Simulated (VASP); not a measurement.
Write the native input for VASP 6.6.1 that does the following.

| Item | Value |
| --- | --- |
| Task | relaxation of cell and atoms |
| Functional | PBE |
| Potentials or basis | VASP PAW PBE potentials, release 64 (Sn_d, Sr_sv, O_s) |
| Cutoff | 480 eV |
| k mesh | 5 × 5 × 5 |
| Occupations | fermi-dirac, width 0.05 eV |
| Spin | no spin polarisation |
| Further INCAR settings | ALGO = Normal; EDIFF = 1e-06; IBRION = 2; EDIFFG = -0.01; NSW = 40; ISIF = 3 |

The structure of Sr3SnO lies in POSCAR:

```
Sr3SnO
1.0
    5.1200000000      0.0000000000      0.0000000000
    0.0000000000      5.1200000000      0.0000000000
    0.0000000000      0.0000000000      5.1200000000
Sn Sr O
1 3 1
Direct
    0.0000000000      0.0000000000      0.0000000000
    0.5000000000      0.5000000000      0.0000000000
    0.5000000000      0.0000000000      0.5000000000
    0.0000000000      0.5000000000      0.5000000000
    0.5000000000      0.5000000000      0.5000000000
```

The input as run:

INCAR

```
SYSTEM = Sr3SnO
ALGO = Normal ; EDIFF = 1E-6
EDIFFG = -0.01 ; ENCUT = 480
GGA = PE ; IBRION = 2
ISIF = 3 ; ISMEAR = -1
LASPH = .TRUE. ; LCHARG = .FALSE.
LREAL = .FALSE. ; LWAVE = .FALSE.
NELM = 100 ; NSW = 40
PREC = Accurate ; SIGMA = 0.05
```

KPOINTS

```
k-points
0
G
  5 5 5
  0 0 0
```

Potentials or basis: VASP PAW PBE potentials, release 64 (Sn_d, Sr_sv, O_s).

The run is started by

```bash
$ cat potpaw_PBE.64/Sn_d/POTCAR potpaw_PBE.64/Sr_sv/POTCAR potpaw_PBE.64/O_s/POTCAR > POTCAR
$ mpirun -np 1 vasp_std > vasp.out
```

It gave:

| Property | Result |
| --- | --- |
| Relaxed volume | 27.76 Å³/atom |
| Relaxed cell | a = 5.178 Å, b = 5.178 Å, c = 5.178 Å, α = 90.00°, β = 90.00°, γ = 90.00° |
| Space group after relaxing (to 0.05 Å) | Pm-3m (No. 221) |
| Energy gained by relaxing | 4.5 meV/atom |
| Ionic steps | 3 |
| Pressure after relaxing | 0.0 GPa |
| Band gap on the k mesh | none (metal or under the smearing width) |

Wall time 2.8 min on 1 thread of Intel(R) Xeon(R) Platinum 8488C (Sapphire Rapids), with other jobs on the host, peak memory 0.26 GiB.
